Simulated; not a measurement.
## Where the states of Ba$_{2}$N lie

```
Ba N
1.0
     1.99540    1.15204    7.35967
    -1.99540    1.15204    7.35967
     0.00000   -2.30409    7.35967
Ba N
2 1
Direct
  0.26690 0.26690 0.26690
  0.73310 0.73310 0.73310
  0.00000 0.00000 0.00000
```

The cell is COD entry 1535917, as deposited and not checked against the literature; nothing was relaxed.

Spin–orbit coupling is left out, though it moves levels of the heavy atoms by tenths of an eV or more.

These are results of DFT, PBE, all-electron LAPW, scalar-relativistic, not measurements.

The runs use a Γ-centred 9×9×9 k mesh, Fermi–Dirac smearing of 0.02 eV, basis error target 1 meV/atom, no spin polarisation.

States per eV and cell, averaged over 0.6 eV, from -3.4 to 2.4 eV, with energies (bin centres) from the Fermi level; empty bins are left out. 

| E (eV) | total |
| --- | --- |
| -3.2 | 0.01 |
| -2.6 | 1.84 |
| -2.0 | 6.32 |
| -1.4 | 1.88 |
| -0.8 | 0.61 |
| -0.2 | 1.49 |
| 0.4 | 2.30 |
| 1.0 | 2.97 |
| 1.6 | 2.73 |
| 2.2 | 3.04 |

The run behind this (3 atoms in its input) took 89 s of wall time on one thread of Arm Neoverse V1, with a peak memory of 0.57 GiB. The command was `dft run input.yaml --threads 1 --pin off --max-ram 4096MiB --backend cpu --events-out ev --progress --plain --runs-dir out`. The host was shared, and the program was a development build.
